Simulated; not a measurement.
YSb:

```
Sb Y
1.0
     0.00000    3.09500    3.09500
     3.09500    0.00000    3.09500
     3.09500    3.09500    0.00000
Sb Y
1 1
Direct
  0.00000 0.00000 0.00000
  0.50000 0.50000 0.50000
```

Base run:

| Quantity | Value |
| --- | --- |
| Program | unnamed code |
| Functional | PBEsol |
| Potentials or basis | all-electron LAPW, scalar-relativistic |
| Cutoff | 182 eV |
| Density cutoff | 730 eV |
| Basis error allowed | 0.001 eV/atom |
| k mesh | 8 × 8 × 8 |
| Occupations | fermi-dirac, width 0.05 eV |
| Spin | no spin polarisation |
| Hubbard terms | Y d U = 6 eV |

Its results: band gap on the k mesh 0.74 eV, indirect (least direct gap 1.60 eV); pressure 6.4 GPa.

Question: After a change of settings the same cell gave: band gap on the k mesh 1.53 eV, indirect (least direct gap 1.99 eV); pressure 9.4 GPa. Which change was it?
A. potentials or basis from all-electron LAPW, scalar-relativistic to all-electron PAW datasets made for the crystal; hubbard terms from Y d U = 6 eV to none
B. hubbard terms from Y d U = 6 eV to none
C. hubbard terms from Y d U = 6 eV to Y d U = 4 eV
D. hubbard terms from Y d U = 6 eV to Y d U = 8 eV

Answer: D.

Caveats: U is the effective U less J, on atomic orbitals that reach past the spheres; spin-orbit coupling is left out, which moves the levels of the heavy elements; the U is typed as a test and isn't derived for this compound.

Not every run made on this cell is shown here.

Timing: 10 timed runs behind this (inputs of 2 atoms) took 3.4 to 19 s of wall time each (median 7.2 s), on one thread of various AMD EPYC, Arm Neoverse and Intel Xeon processors. Launch command: `dft run input.yaml --threads 1 --pin off --max-ram 3072MiB --backend cpu --events-out ev --progress --plain --runs-dir out`. The hosts were shared with other jobs. The program was a development build.
